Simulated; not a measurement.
An inverse problem

Cell vectors (Å):

```
0.0000 2.7839 2.7839
2.7839 0.0000 2.7839
2.7839 2.7839 0.0000
```

| atom | a | b | c |
| --- | --- | --- | --- |
| X | 0.0000 | 0.0000 | 0.0000 |

Method: r²SCAN, all-electron LAPW, scalar-relativistic. k mesh 16×16×16, Fermi-Dirac smearing of 0.100 eV.

Harmonic phonons of a crystal by Kohn-Sham DFT at the given cell, standard atomic masses, acoustic sum rule imposed; negative wavenumbers are unstable modes.

```csv
point,q a (r.l.u.),q b (r.l.u.),q c (r.l.u.),branch,phonon wavenumber (cm⁻¹)
0.25/0/0,0.25,0,0,1,53
0.25/0/0,0.25,0,0,3,118.2
L,0.5,0,0,1,76.3
L,0.5,0,0,3,159.8
0.25/0.25/0,0.25,0.25,0,1,92.7
0.25/0.25/0,0.25,0.25,0,3,113.3
0.5/0.25/0,0.5,0.25,0,1,107.4
0.5/0.25/0,0.5,0.25,0,2,119.4
0.5/0.25/0,0.5,0.25,0,3,156.5
-0.25/0.25/0,-0.25,0.25,0,1,74.8
-0.25/0.25/0,-0.25,0.25,0,2,126
-0.25/0.25/0,-0.25,0.25,0,3,139.2
X,0.5,0.5,0,1,131.3
X,0.5,0.5,0,3,169.7
W,-0.25,0.5,0.25,1,110.1
W,-0.25,0.5,0.25,2,151.7
```

Problem. All X atoms are one element. Which one was computed?

Solution. Ca; the crystal is Ca (Fm-3m).

Limits of these numbers: responses of metals move with mesh and smearing.

Cost: the r2SCAN phonon run behind this needed 11 min of wall time on 2 threads of Arm Neoverse V2, with a peak memory of 1.7 GiB. The command was `dft run input.yaml --threads 2 --pin off --max-ram 10240MiB --backend cpu --events-out ev --progress --plain --runs-dir out`. The host was shared with other jobs. The program was a development build.
